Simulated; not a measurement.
# A film clamped to a substrate in Sr

Method: DFT PBE, scalar-relativistic, plane waves, PAW. The runs took a 420 eV cutoff, a Γ-centred 14×14×14 mesh and Gaussian smearing (0.15 eV). No spin polarisation. Energies are free energies at this smearing, counted from the undisturbed cell; pressure is positive in compression.

The starting cell (as given, not relaxed at this level; it stands at -0.3 GPa):

```
Sr
1.0
     0.00000    3.04235    3.04235
     3.04235    0.00000    3.04235
     3.04235    3.04235    0.00000
Sr
1
Direct
  0.00000 0.00000 0.00000
```

The cell (1 atom, V0 = 56.32 Å³) is strained by p along both x and y and by q along z, fractional coordinates fixed. τp = (1/V0) ∂E/∂p = (σxx + σyy)(1 + p)(1 + q) and τq = (1/V0) ∂E/∂q = σzz(1 + p)², with tension positive.

```csv
p,q,ΔE (meV/atom),τp (GPa),τq (GPa)
0.000,0.000,0.00,0.58,0.29
-0.025,0.000,0.36,-0.69,-0.19
0.025,0.000,9.98,1.67,0.74
0.000,-0.025,-0.97,0.08,-0.07
0.000,0.025,4.08,1.01,0.64
```

Get the second derivatives of the energy density.

Central differences give A = ∂τp/∂p = 47 GPa (C11 + C22 + 2 C12), C = ∂τq/∂q = 14.2 GPa (C33) and the cross term B = ∂τq/∂p = 18.7 GPa (C13 + C23); ∂τp/∂q = 18.6 GPa must equal B, and any difference shows higher-order terms. The ions are clamped. In a cubic crystal C11 = C = 14.2, C12 = B/2 = 9.3 GPa and A should be 2(C11 + C12) = 47 GPa; the bulk modulus is (C11 + 2 C12)/3 = 10.9 GPa.

A film of this crystal grows with z along the normal on a substrate that imposes p. How does its thickness respond, and what does the misfit cost?

Count p and q from the stress-free cell. A free surface needs τq = 0, so q = −(B/C) p = -1.32 p. The energy density left is (A − B²/C) p²/2 = M p², with the biaxial modulus M = 11.3 GPa; a misfit of 1 % costs 0.40 meV/atom, against 0.83 meV/atom if the thickness were held.

The gap closes along the scan, which can put kinks into the curve.

Time and hardware: 25 of the runs behind this (PBE single point) took 2.4 to 9.9 s of wall time each (median 6.1 s), on one thread of Arm Neoverse V1. Launch command: `dft run input.yaml --threads 1 --pin off --max-ram 2560MiB --backend cpu --events-out ev --progress --plain --runs-dir out`. The hosts were shared with other jobs. The program was a development build.
